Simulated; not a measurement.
Au: the change of energy less free atoms and pressure with volume per atom

All results are calculated. Periodic Kohn-Sham DFT of a crystal at fixed atoms; pressure and stress are positive in compression; the energy is the free energy less that of spherical unpolarised free atoms; site moments are those in the method's own spheres, positive along +z.

Cell of the first row (space group P6_3/mmc, No. 194):
```
CELL_PARAMETERS angstrom
2.84080 0.00000 0.00000
-1.42040 2.46020 0.00000
0.00000 0.00000 4.78040
ATOMIC_POSITIONS crystal
Au 0.33333 0.66667 0.75000
Au 0.66667 0.33333 0.25000
```

Settings of every row: method all-electron LAPW; functional PBE; relativity scalar; k mesh 14x14x8; filling fermi-dirac; smearing width 0.03 eV; basis error target 0.5 meV/atom; nucleus gaussian.

Atom start moment: 0 on all atoms.

Limits: no spin-orbit coupling on heavy atoms.

```csv
row,volume per atom (Å³),energy less free atoms (eV/atom),pressure (GPa)
1,16.705,-3.1656,12.802
2,16.714,-3.1663,12.691
3,17.06,-3.1893,8.661
4,17.238,-3.1978,6.8
5,17.416,-3.2044,5.077
6,17.771,-3.2122,1.981
7,17.949,-3.2136,0.561
8,18.127,?,?
9,18.304,-3.2119,-2.031
10,18.482,-3.209,-3.202
11,18.837,-3.1995,-5.31
```

Question: what energy less free atoms and pressure should row 8 give?

Worked fit of energy less free atoms. Take u = (V_r/V)^(2/3) − 1 with V_r = 17.593 Å³ an atom, which is twice the finite (Eulerian) strain; such expansions in the strain, on which the Birch-Murnaghan equation of state is built, carry the rest volume and the bulk modulus. The shown rows have u = 0.03513, 0.03476, 0.02072, 0.01368, 0.00676, -0.00669, -0.01327, -0.02607, -0.03233, -0.04453. Least squares give energy less free atoms = −3.20918 + 0.5749 × u + 18.431 × u² + 14.5 × u³ eV/atom; a parabola predicts inner rows, each left out in turn, worse (root mean square 0.00024 against 4.9e-05 eV/atom). The rows lie off it by 0.0000, 0.0000, -0.0001, 0.0000, 0.0000, 0.0000, 0.0000, 0.0000, 0.0000, 0.0000. Its lowest point lies at u = -0.0159, or V = 18.02 Å³ an atom, and the curvature there gives the bulk modulus at fixed shape and fractions, B = (4/9)(1 + u)² E″(u)/V = 136 GPa. Letting shape and atoms relax would as a rule lower it, by much in layered, chain or molecular crystals. The withheld row has u = -0.01974, so the fit gives −3.20918 + 0.5749 × (-0.01974) + 18.431 × (-0.01974)² + 14.5 × (-0.01974)³ = -3.2135 eV/atom.

The calculation gave -3.2134 eV/atom. The fit lies 0.0001 eV/atom (0.21 % of the column's range) below it, one unit of the last digit.

Worked fit of pressure. Take u = (V_r/V)^(2/3) − 1 with V_r = 17.593 Å³ an atom, which is twice the finite (Eulerian) strain; such expansions in the strain, on which the Birch-Murnaghan equation of state is built, carry the rest volume and the bulk modulus. The shown rows have u = 0.03513, 0.03476, 0.02072, 0.01368, 0.00676, -0.00669, -0.01327, -0.02607, -0.03233, -0.04453. Least squares give pressure = 3.4714 + 231.689 × u + 877.21 × u² + 2436 × u³ GPa; a parabola predicts inner rows, each left out in turn, worse (root mean square 0.045 against 0.019 GPa). The rows lie off it by 0.003, 0.004, -0.009, -0.011, -0.001, 0.021, 0.015, -0.015, -0.017, 0.011 (root mean square 0.012 GPa). The pressure vanishes at u = -0.0159, or V = 18.02 Å³ an atom, and there the bulk modulus at fixed shape and fractions is B = −V dP/dV = (2/3)(1 + u) dP/du = 135 GPa. Letting shape and atoms relax would as a rule lower it, by much in layered, chain or molecular crystals. The withheld row has u = -0.01974, so the fit gives 3.4714 + 231.689 × (-0.01974) + 877.21 × (-0.01974)² + 2436 × (-0.01974)³ = -0.779 GPa.

The calculation gave -0.777 GPa. The fit lies 0.002 GPa (0.011 % of the column's range) below it; its largest miss of a shown row is 0.021 GPa.

Run times: 11 timed runs behind this (inputs of 2 atoms) needed 53 to 91 s of wall time each (median 61 s), on one thread of Arm Neoverse V2. Launch command: `dft run input.yaml --threads 1 --pin off --max-ram 3072MiB --backend cpu --events-out ev --progress --plain --runs-dir out`. The hosts were shared, and the program was a development build.
